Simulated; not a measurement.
**Cu2Sb: how the free axis answers a strain**

Cu2Sb, P4/nmm, a = 3.958 Å, c = 6.042 Å. The structure is a COD entry; whether it is the stable form wasn't checked. The program: PBEsol, PAW, 420 eV, Γ-centred 10×10×6 mesh on 6 atoms, Gaussian smearing 0.10 eV; no spin polarisation. Series: uniaxial strain along c, with a, b and atoms relaxed; x is the strain in per cent. y is the change of a in per cent of 3.958 Å.

```
x (%) y (%)
 -4.5      ?
 -3.0   1.23
 -1.5   0.60
  0.0   0.00
  1.5  -0.58
  3.0  -1.11
  4.5  -1.60
```

**Question.** Fit y = c1 x + c2 x² to the other rows, say what c1 measures, and predict the missing y.

**Answer.** Least squares on the rows shown. y = −0.3895 x + 0.007241 x². So −c1 = 0.390 is Poisson's ratio for this pair of axes. At x = -4.5 the fit asked for gives 1.90 %. The run gave 2.07 %, so the fit is 0.17 % too low, 4.6 % of the span of the series, against an rms of 0.007 % on the fitted rows. The row lies outside the fitted range. With a term in x³ added, a fit to the same known rows predicts 1.86 %, further off still.

Wall times with 6 atoms in the input, where recorded: PBEsol single point, 37 s on one thread of Arm Neoverse V1; PBEsol cell relaxation (6 runs), 72 to 88 s each on one thread of Intel Xeon 6975P-C (Granite Rapids). This isn't a like-for-like benchmark. The hosts were shared with other jobs. The program was a development build.
